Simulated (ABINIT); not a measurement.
AlAs, 2 atoms in the cell. The structure is cubic, space group F-43m (No. 216). Conventional cell: a = 5.661 Å, b = 5.661 Å, c = 5.661 Å, α = 90.00°, β = 90.00°, γ = 90.00°. As (site symmetry -43m) is surrounded by 4 Al at 2.45 Å. Around Al (site symmetry -43m) lie 4 As at 2.45 Å. 

* Program: ABINIT 10.8.3 (patched build)
* Task: band structure
* Functional: PBE
* Potentials or basis: JTH PAW PBE v2.0
* Cutoff: 544 eV
* k mesh: 8 × 8 × 8
* Occupations: fermi-dirac, width 0.05 eV
* Spin: no spin polarisation
* Fine-grid cutoff: 1088.46 eV
* Exchange and correlation inside the PAW spheres: full angular mesh (pawxcdev 0, this build's default; the released program takes 1)

Potentials or basis: JTH PAW PBE v2.0.

Run with:

```console
$ abinit run.abi > log 2>&1
```

Hardware: 1 thread of Intel(R) Xeon(R) Platinum 8259CL CPU @ 2.50GHz (Skylake/Cascade Lake), with other jobs on the host.

Task: How long does it take, and how much memory?

Result: It took 68 s on 1 thread of Intel(R) Xeon(R) Platinum 8259CL CPU @ 2.50GHz (Skylake/Cascade Lake), with other jobs on the host, peak memory 0.13 GiB. Counts: scf iterations 12, k points 29, bands 13, plane waves 1325.
